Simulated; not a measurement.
The calculation used an electronic-structure code, DFT PBE, scalar-relativistic, plane waves, PAW. All cells share a 420 eV cutoff and Γ-centred k meshes spaced at most about 0.3 Å⁻¹ (about 0.25 or finer for metals, 2π included). No spin polarisation in the final relaxations.

Temperature and zero-point effects are left out. Lower structures may exist.

Question: Order these relaxed structures of GePt₂ by energy, lowest first, with the energy over the lowest of them.
A.

```
Ge Pt
1.0
     3.48461    0.00000    0.00000
     0.00000    3.48461    0.00000
     0.00000    0.00000    4.80571
Ge Pt
1 2
Direct
  0.00000 0.00000 0.00000
  0.00000 0.00000 0.50000
  0.50000 0.50000 0.00000
```

B.

```
Ge Pt
1.0
     6.81487    0.00000    0.00000
    -3.40744    5.90185    0.00000
     0.00000    0.00000    3.54846
Ge Pt
3 6
Direct
  0.66667 0.33333 0.00000
  0.33333 0.66667 0.00000
  0.00000 0.00000 0.50000
  0.62263 0.00000 0.50000
  0.37737 0.37737 0.50000
  0.00000 0.62263 0.50000
  0.00000 0.28444 0.00000
  0.71556 0.71556 0.00000
  0.28444 0.00000 0.00000
```

C.

```
Ge Pt
1.0
     3.80224    0.00000    0.00000
     0.00000    3.80224    0.00000
     0.00000    0.00000    8.29382
Ge Pt
2 4
Direct
  0.00000 0.00000 0.50000
  0.50000 0.50000 0.00000
  0.75000 0.75000 0.75000
  0.25000 0.25000 0.75000
  0.75000 0.25000 0.25000
  0.25000 0.75000 0.25000
```

D.

```
Ge Pt
1.0
     2.35258    1.35827    2.61686
    -2.35258    1.35827    2.61686
     0.00000   -2.71653    2.61686
Ge Pt
1 2
Cartesian
  0.0000 0.0000 3.9253
  0.0000 0.0000 6.4090
  0.0000 0.0000 1.4415
```

Answer: B (0 meV/atom), D (217 meV/atom), C (399 meV/atom), A (718 meV/atom). Forms: B Fe2P type, P-62m; D R-3m; C P4_2/nnm; A P4/mmm. Counting Ge atoms around Pt (those within 1.25 times the shortest such distance or 1.15 times the sum of covalent radii; a plus sign parts nearer from farther groups; a slash parts the counts of unlike sites): B has Pt 4/5; D has Pt 1+3; C has Pt 2; A has Pt 2/4.

These runs have no spin–orbit coupling, which can matter for Pt. The P-62m cell at 15.9 Å³/atom was relaxed from a Materials Project cell. Cells relaxed within their symmetry can be saddle points. Some structure types and database cells were kept out of the candidates from the start, so a known form may be missing.

Timing: 4 of the runs behind this (PBE cell relaxation; inputs of 3 to 9 atoms) took 70 s to 6 min of wall time each, on one thread of Intel Xeon at 2.7 GHz. Launch command: `dft run input.yaml --threads 1 --pin off --max-ram 2560MiB --backend cpu --events-out ev --progress --plain --runs-dir out`. The hosts were shared, so the times are rough. The program was a development build.
